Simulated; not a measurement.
## How much do the gradients of Cu2O with Ag replacing Cu depend on the method?

Cell: a supercell of Cu2O (cuprite type, Pn-3m) built from a structure deposited in the COD, with the ions relaxed around the defect (PBE).

```cif
data_Cu15AgO8
_symmetry_space_group_name_H-M 'R-3m:H'
_symmetry_Int_Tables_number 166
_cell_length_a 12.0491
_cell_length_b 12.0491
_cell_length_c 7.3785
_cell_angle_alpha 90.000
_cell_angle_beta 90.000
_cell_angle_gamma 120.000
loop_
_atom_site_label
_atom_site_type_symbol
_atom_site_symmetry_multiplicity
_atom_site_Wyckoff_symbol
_atom_site_fract_x
_atom_site_fract_y
_atom_site_fract_z
Ag Ag 3 a 0.0000 0.0000 0.0000
Cu2 Cu 9 e 0.6667 0.8333 0.3333
Cu5 Cu 18 h 0.9154 0.0846 0.3454
Cu6 Cu 18 f 0.2479 0.2479 0.0000
O17 O 6 c 0.0000 0.0000 0.7177
O18 O 18 h 0.6705 0.8353 0.0847
```

One atom of each set is listed; the run and its k-mesh use a cell of 24 atoms with edges of 7.38, 7.38, 7.38 Å.

First run. All values are calculated (DFT, PBE, plane waves and PAW, scalar-relativistic, 420 eV cutoff, Γ-centred 3×3×3 k-points, Fermi–Dirac smearing 0.01 eV), not measured.

```tsv
site	V_zz (10²¹ V/m²)	η
Ag	-13.92	0.00
Cu2	-5.60	0.05
Cu5	-5.84	0.13
Cu6	-5.60	0.06
O17	-0.88	0.00
O18	-0.34	0.97
```

Second run. The same atoms and settings, except that the functional is r2SCAN and the cutoff is 500 eV.

**Question.** What does the second run give?

**Answer.** 

```json
{"site": "Ag", "V_zz": "-17.72", "η": "0.00", "change of V_zz": "-3.80"}
{"site": "Cu2", "V_zz": "-8.18", "η": "0.04", "change of V_zz": "-2.58"}
{"site": "Cu5", "V_zz": "-8.44", "η": "0.09", "change of V_zz": "-2.60"}
{"site": "Cu6", "V_zz": "-8.18", "η": "0.04", "change of V_zz": "-2.58"}
{"site": "O17", "V_zz": "-1.01", "η": "0.00", "change of V_zz": "-0.13"}
{"site": "O18", "V_zz": "-0.33", "η": "0.96", "change of V_zz": "+0.01"}
```

The largest change of V_zz is on Ag, from -13.92 to -17.72. In per cent, |V_zz| changes by +27 on Ag, +44 to +46 on Cu, +16 on O (all sites that start above 0.5).

The defect repeats with the cell of 24 atoms, so it feels its images: sites between two images don't show the values beside a lone defect, and zeros or small values of η there can come from the images' arrangement. Cu carries a gradient in the pure host already, so the values there aren't the defect's effect alone. The relaxation keeps the site symmetry -3m of the start, so the impurity can't leave its site, and an angle of 180° at it is imposed, not found; a start off the site could end lower. Semilocal functionals underestimate gradients at Cu(I) with two or three neighbours, in Cu₂O by a fifth to nearly a half. Without spin–orbit coupling (the program notes it for Ag) the gradients can shift by some per cent, and by up to a factor of two, as the program warns.
For the first run: With a gap of 0.5 eV on this mesh, small gradients can still move by 0.1 × 10²¹ V/m² or more as the k-mesh gets denser. The cell keeps the host's lattice, where the PBE pressure is 6 GPa.
For the second run: With a gap of 0.8 eV on this mesh, small gradients can still move by 0.1 × 10²¹ V/m² or more as the k-mesh gets denser.

Run times: of two timed runs behind this (inputs of 24 atoms), the shorter took 1.7 min of wall time and the longer 3 min, on one thread of Arm Neoverse V1. Launch command: `dft run input.yaml --threads 1 --pin off --max-ram 3072MiB --backend cpu --events-out ev --progress --plain --runs-dir out`. The machines were shared, so the times are rough. The program was a development build.
